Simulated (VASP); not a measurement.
## SrNbO3 under changes of volume

One of the cells (13.750 Å³/atom); the others are scaled copies at fixed shape and fractional positions:

```
Nb Sr O
1.0
     4.09664    0.00000    0.00000
     0.00000    4.09664    0.00000
     0.00000    0.00000    4.09664
Nb Sr O
1 1 3
Direct
  0.00000 0.00000 0.00000
  0.50000 0.50000 0.50000
  0.50000 0.00000 0.00000
  0.00000 0.00000 0.50000
  0.00000 0.50000 0.00000
```

The cell comes from a database or a generator and needn't be the stable form of this composition.

| Item | Value |
| --- | --- |
| Program | VASP 6.6.1 |
| Functional | PBEsol |
| Potentials or basis | VASP PAW PBE potentials, release 64 (Nb_sv, Sr_sv, O) |
| Cutoff | 520 eV |
| k mesh | 7 × 7 × 7 |
| Occupations | fermi-dirac, width 0.05 eV |
| Spin | no spin polarisation |

```tsv
volume (Å³/atom)	energy over the lowest point (meV/atom)	pressure (GPa)
12.672	?	?
12.942	0.00	0.4
13.211	2.33	-3.4
13.750	24.26	-9.8
14.020	42.69	-12.4
14.290	65.36	-14.8
```

**Question.** What does the run at 12.672 Å³/atom give?

**Answer.** Energy over the lowest point 4.41 meV/atom; pressure 4.6 GPa.

Worked out: A Birch-Murnaghan fit of order 3 (a polynomial in V^(-2/3)) to the other rows has its minimum at 12.98 Å³/atom with B0 = V·E''(V) = 189 GPa and B' = 4.5. It gives 4.38 meV/atom at 12.672 Å³/atom, against the run's 4.41, and -dE/dV = 4.8 GPa, against 4.6.

Energies are extrapolated to zero smearing.

Caveats: the PAW data sets were made with another functional, which shifts forces and pressure a little; an odd number of electrons without spin polarisation forces a metal; a magnetic or distorted state may lie lower.

Time and hardware: 6 timed runs behind this (PBEsol equation of state; inputs of 5 atoms) took 28 to 44 s of wall time each (median 39 s), on 2 MPI ranks of Intel Xeon Platinum 8375C (Ice Lake). Launch command: `mpirun -np 2 vasp_std > vasp.out`. The hosts were shared with other jobs, which can slow a run.
